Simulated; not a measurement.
# Formation energy of BaPtSi3

The computed numbers are results of PBE with spin–orbit coupling (two-component spinors) in a plane-wave PAW code at 420 eV, Γ-centred 10×10×10 mesh, 0.05 eV Gaussian smearing. The datasets are the program's generated set soft_2.

The chain of runs began from a structure of the Materials Project database, expanded in volume; all values here are this work's own. Such entries can be computed or ordered models and not known phases.

The structure is tetragonal, space group I4mm (No. 107). The conventional cell has a = 4.437 Å, b = 4.437 Å, c = 10.074 Å, α = 90.00°, β = 90.00°, γ = 90.00°. Ba (site symmetry 4mm) is surrounded by 12 Si at 3.31 to 3.40 Å and 5 Pt at 3.47 to 3.54 Å. Around Pt (site symmetry 4mm) lie 5 Si at 2.47 to 2.57 Å. Around Si (site symmetry 4mm) lie 1 Pt at 2.57 Å and 4 Si at 2.62 Å. Si (site symmetry 2mm) has 2 Pt at 2.47 Å and 2 Si at 2.62 Å as nearest neighbours. (Neighbours are counted to 15 % beyond the shortest distance.)

The elements were computed in their standard states with the same datasets, cutoff and functional. Total energies depend on the potentials used, so only differences within one code and one set of settings carry meaning.

Energy of the relaxed cell (5 atoms, smearing extrapolated to zero): -20422.474 eV. Elements, in eV/atom: Ba -5954.300, Pt -12557.653, Si -635.812.

Task: What is the formation energy?

Result: [-20422.474 − (1 × -5954.300 + 1 × -12557.653 + 3 × -635.812)] / 5 = -0.62 eV/atom, or -60 kJ per mole of atoms.

The value is for 0 K, without zero-point energy. A negative value shows stability against the elements alone, not against other compounds or structures.

The run behind this (5 atoms in its input, 3 SCF iterations) took 4 min of wall time on 4 threads of Arm Neoverse V2, with a peak memory of 2.5 GiB. The command was `dft run input.yaml --threads 4 --pin off --max-ram 7168MiB --backend cpu --events-out ev --progress --plain --runs-dir out`. The host was shared, so the time is rough. The program was a development build.
